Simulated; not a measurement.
## A film clamped to a substrate in H4C

Level of theory: DFT PBE+D3(BJ), scalar-relativistic, plane waves, PAW. Cutoff 420 eV, Γ-centred 6×6×6 k-points, Gaussian smearing of 0.05 eV. No spin polarisation. Energies are free energies at this smearing, counted from the undisturbed cell; pressure is positive in compression.

Reference structure (as given, not relaxed at this level; it stands at 0.5 GPa, and it needn't be the usual structure):

```yaml
crystal:
  lattice:
    - [-2.47892, 2.47892, 2.47892]
    - [2.47892, -2.47892, 2.47892]
    - [2.47892, 2.47892, -2.47892]
  atoms:
    - { symbol: H, position: [0.00000, 0.00000, 0.74631] }
    - { symbol: H, position: [0.74631, 0.00000, 0.00000] }
    - { symbol: H, position: [0.00000, 0.74631, 0.00000] }
    - { symbol: H, position: [0.25369, 0.25369, 0.25369] }
    - { symbol: C, position: [0.00000, 0.00000, 0.00000] }
```

The cell (5 atoms, V0 = 60.93 Å³) is strained by p along both x and y and by q along z, fractional coordinates fixed. τp = (1/V0) ∂E/∂p = (σxx + σyy)(1 + p)(1 + q) and τq = (1/V0) ∂E/∂q = σzz(1 + p)², with tension positive.

| p | q | ΔE (meV/atom) | τp (GPa) | τq (GPa) |
| --- | --- | --- | --- | --- |
| 0.000 | 0.000 | 0.00 | -1.00 | -0.50 |
| -0.015 | 0.000 | 2.98 | -4.25 | -1.62 |
| 0.015 | 0.000 | 0.63 | 2.09 | 0.52 |
| 0.000 | -0.015 | 1.16 | -2.09 | -1.56 |
| 0.000 | 0.015 | 0.02 | 0.05 | 0.54 |

Question: Get the second derivatives of the energy density.

Answer: Central differences give A = ∂τp/∂p = 211 GPa (C11 + C22 + 2 C12), C = ∂τq/∂q = 70 GPa (C33) and the cross term B = ∂τq/∂p = 71 GPa (C13 + C23); ∂τp/∂q = 71 GPa must equal B, and any difference shows higher-order terms. The ions are clamped. In a cubic crystal C11 = C = 70, C12 = B/2 = 36 GPa and A should be 2(C11 + C12) = 211 GPa; the bulk modulus is (C11 + 2 C12)/3 = 47 GPa.

Question: A film of this crystal grows with z along the normal on a substrate that imposes p. How does its thickness respond, and what does the misfit cost?

Answer: Count p and q from the stress-free cell. A free surface needs τq = 0, so q = −(B/C) p = -1.02 p. The energy density left is (A − B²/C) p²/2 = M p², with the biaxial modulus M = 69 GPa; a misfit of 1 % costs 0.53 meV/atom, against 0.80 meV/atom if the thickness were held.

Forces appear on the atoms along this scan, and letting them relax would lower the energy and soften the response.

The crystal consists of discrete CH4 molecules, yet its bulk modulus of 47 GPa is far above that of solid methane, which is a soft van der Waals solid. The cause is the uniform scaling of all atomic positions, which stretches and compresses the covalent C-H bonds along with the gaps between molecules. These bonds lie along the cube diagonals, so to first order they respond only to the volume change and add equally to C11 and C12. The remaining difference between the two constants probably reflects mainly H-C-H angle bending, with a smaller intermolecular part.

The biaxial modulus of 69 GPa and the misfit energy therefore largely measure deformation of the molecules. In a real film, nearly rigid molecules would move closer together or further apart and keep their shape, at much lower cost. The thinning ratio needn't survive either, since it would then depend on intermolecular contacts. The stress-free cell is equally affected, because the residual pressure of 0.5 GPa includes stress from the unrelaxed C-H bonds and so doesn't show whether the molecules are packed too tightly. With the molecules relaxed, the cell would probably shrink, since 60.93 Å³ per molecule is already more than solid methane takes up at low pressure.

Timing: 25 of the runs behind this (PBE+D3(BJ) single point; inputs of 5 atoms) took 1 to 2.3 s of wall time each (median 1.6 s), on one thread (processor not recorded). Launch command: `dft run input.yaml --threads 1 --pin off --max-ram 1228MiB --backend cpu --events-out ev --progress --plain --runs-dir out`. The program was a development build.
